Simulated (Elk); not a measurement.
Eigenvalues along a path: BaO

```xyz
2
Lattice="0.0000 2.7500 2.7500 2.7500 0.0000 2.7500 2.7500 2.7500 0.0000" Properties=species:S:1:pos:R:3 pbc="T T T"
Ba    0.0000    0.0000    0.0000
O     2.7500    2.7500    2.7500
```

The cell is entry 5910030 of the Crystallography Open Database, unrelaxed.

Computed with Elk 11.2.3 (with local patches); functional PBE, scalar-relativistic. Settings: a Γ-centred 10×10×10 k mesh, Fermi–Dirac smearing of 0.054 eV, R·Kmax = 7.5, lmax = 8, sphere radii Ba 3.00, O 1.93 bohr, no spin polarisation. Methods: all-electron APW+lo with Dirac cores.

Spin–orbit coupling is left out of the bands (the Dirac cores keep it), which matters for the heavy atoms. Elk's basis wasn't converged run by run; on seven test crystals its gaps without spin–orbit coupling lay within 0.04 eV of a second all-electron code.

Path points, in fractions of the reciprocal vectors: Γ (0.000, 0.000, 0.000), X (0.500, 0.000, 0.500), U (0.625, 0.250, 0.625), K (0.375, 0.375, 0.750), L (0.500, 0.500, 0.500), W (0.500, 0.250, 0.750). The distance column jumps between branches of the path. Levels in eV from the valence-band top; bands 7 to 17, counted from the lowest band of the run. The gap is 2.00 eV.

```
# k(1/Å) point b7 b8 b9 b10 b11 b12 b13 b14 b15 b16 b17
0.000 Γ -15.10 -10.26 -10.26 -10.26 -0.53 -0.53 -0.53 3.72 4.77 4.77 4.77
0.109 - -15.12 -10.28 -10.28 -10.25 -0.66 -0.53 -0.53 3.85 4.63 4.86 4.86
0.218 - -15.18 -10.32 -10.32 -10.23 -0.96 -0.53 -0.53 4.17 4.29 5.13 5.13
0.326 - -15.26 -10.39 -10.39 -10.24 -1.28 -0.53 -0.53 3.87 4.54 5.54 5.54
0.435 - -15.34 -10.47 -10.47 -10.32 -1.47 -0.51 -0.51 3.45 4.93 6.08 6.08
0.544 - -15.40 -10.56 -10.56 -10.50 -1.47 -0.48 -0.48 3.06 5.30 6.71 6.71
0.653 - -15.42 -10.77 -10.65 -10.65 -1.29 -0.44 -0.44 2.72 5.65 7.39 7.39
0.762 - -15.42 -11.09 -10.74 -10.74 -0.97 -0.38 -0.38 2.44 5.95 8.07 8.07
0.870 - -15.38 -11.41 -10.81 -10.81 -0.58 -0.33 -0.33 2.23 6.13 8.48 8.54
0.979 - -15.34 -11.67 -10.86 -10.86 -0.29 -0.29 -0.24 2.08 6.17 8.46 8.83
1.088 - -15.30 -11.82 -10.88 -10.88 -0.27 -0.27 -0.03 2.01 6.14 8.51 9.07
1.142 X -15.30 -11.84 -10.89 -10.89 -0.26 -0.26 0.00 2.00 6.14 8.52 9.12
1.193 - -15.30 -11.84 -10.89 -10.88 -0.28 -0.28 0.00 2.02 6.16 8.44 9.12
1.294 - -15.34 -11.80 -10.87 -10.86 -0.40 -0.36 -0.02 2.22 6.33 7.98 9.17
1.395 - -15.40 -11.74 -10.84 -10.82 -0.62 -0.52 -0.06 2.59 6.63 7.37 8.89
1.496 - -15.47 -11.65 -10.79 -10.75 -0.88 -0.72 -0.13 3.10 6.76 7.00 8.48
1.546 U -15.51 -11.60 -10.76 -10.71 -1.01 -0.83 -0.16 3.40 6.46 7.18 8.26
2.246 K -15.51 -11.60 -10.76 -10.71 -1.01 -0.83 -0.16 3.40 6.46 7.18 8.26
2.356 - -15.59 -11.46 -10.69 -10.63 -1.28 -1.07 -0.24 4.13 5.86 7.49 7.77
2.466 - -15.65 -11.30 -10.61 -10.53 -1.51 -1.27 -0.33 4.87 5.34 7.28 7.58
2.576 - -15.67 -11.13 -10.53 -10.44 -1.66 -1.41 -0.41 4.90 5.52 6.80 7.47
2.686 - -15.65 -10.95 -10.46 -10.37 -1.73 -1.47 -0.47 4.57 5.89 6.36 7.31
2.797 - -15.60 -10.79 -10.40 -10.31 -1.70 -1.44 -0.52 4.34 5.87 5.96 7.12
2.907 - -15.50 -10.64 -10.35 -10.28 -1.57 -1.33 -0.54 4.22 5.59 5.60 6.73
3.017 - -15.39 -10.51 -10.32 -10.26 -1.36 -1.16 -0.55 4.21 5.17 5.31 6.17
3.127 - -15.28 -10.40 -10.29 -10.26 -1.10 -0.94 -0.54 4.32 4.70 5.08 5.59
3.237 - -15.18 -10.32 -10.27 -10.26 -0.83 -0.74 -0.54 4.22 4.49 4.91 5.14
3.347 - -15.12 -10.28 -10.27 -10.26 -0.62 -0.59 -0.53 3.86 4.68 4.80 4.86
3.458 Γ -15.10 -10.26 -10.26 -10.26 -0.53 -0.53 -0.53 3.72 4.77 4.77 4.77
3.562 - -15.12 -10.27 -10.27 -10.27 -0.59 -0.56 -0.56 3.84 4.71 4.82 4.82
3.666 - -15.18 -10.29 -10.28 -10.28 -0.75 -0.66 -0.66 4.18 4.59 4.96 4.96
3.770 - -15.27 -10.32 -10.29 -10.29 -0.98 -0.80 -0.80 4.40 4.79 5.19 5.19
3.874 - -15.39 -10.36 -10.31 -10.31 -1.23 -0.97 -0.97 4.38 5.42 5.50 5.50
3.978 - -15.52 -10.41 -10.33 -10.33 -1.47 -1.14 -1.14 4.42 5.87 5.87 6.10
4.082 - -15.64 -10.44 -10.35 -10.35 -1.69 -1.30 -1.30 4.55 6.28 6.28 6.73
4.187 - -15.75 -10.48 -10.37 -10.37 -1.87 -1.44 -1.44 4.72 6.69 6.69 7.19
4.291 - -15.83 -10.50 -10.38 -10.38 -1.98 -1.53 -1.53 4.90 7.06 7.06 7.40
4.395 - -15.87 -10.51 -10.38 -10.38 -2.05 -1.58 -1.58 5.01 7.28 7.28 7.46
4.447 L -15.87 -10.51 -10.38 -10.38 -2.06 -1.58 -1.58 5.02 7.32 7.32 7.46
4.501 - -15.87 -10.52 -10.40 -10.39 -2.04 -1.58 -1.57 5.02 7.09 7.32 7.67
4.608 - -15.84 -10.58 -10.50 -10.40 -1.92 -1.51 -1.45 5.01 6.52 7.35 8.11
4.716 - -15.79 -10.71 -10.67 -10.40 -1.76 -1.34 -1.25 4.97 5.98 7.46 8.30
4.824 - -15.72 -10.89 -10.88 -10.39 -1.65 -1.06 -1.00 4.89 5.49 7.70 8.12
4.932 - -15.65 -11.08 -11.08 -10.37 -1.56 -0.75 -0.72 4.78 5.09 7.73 8.09
5.039 - -15.57 -11.25 -11.24 -10.35 -1.50 -0.48 -0.47 4.67 4.80 7.36 8.62
5.147 - -15.52 -11.36 -11.36 -10.34 -1.46 -0.30 -0.30 4.59 4.62 7.11 9.20
5.255 W -15.51 -11.40 -11.40 -10.34 -1.45 -0.24 -0.24 4.56 4.56 7.02 9.41
5.359 - -15.49 -11.53 -11.26 -10.38 -1.36 -0.28 -0.18 3.81 5.38 6.96 9.40
5.462 - -15.45 -11.64 -11.13 -10.50 -1.12 -0.30 -0.12 3.15 6.23 6.81 9.34
5.566 - -15.39 -11.74 -11.02 -10.65 -0.80 -0.30 -0.07 2.62 6.58 7.09 9.26
5.670 - -15.34 -11.80 -10.94 -10.79 -0.49 -0.28 -0.02 2.23 6.33 7.89 9.17
5.774 - -15.30 -11.84 -10.89 -10.88 -0.29 -0.27 0.00 2.03 6.16 8.44 9.12
5.826 X -15.30 -11.84 -10.89 -10.89 -0.26 -0.26 0.00 2.00 6.14 8.52 9.12
```

Timing: the Elk run behind this (2 atoms in its input) took 25 s on one thread of Arm Neoverse V1. Launch command: `OMP_NUM_THREADS=1 elk`. The host was shared with other jobs, which can slow a run.
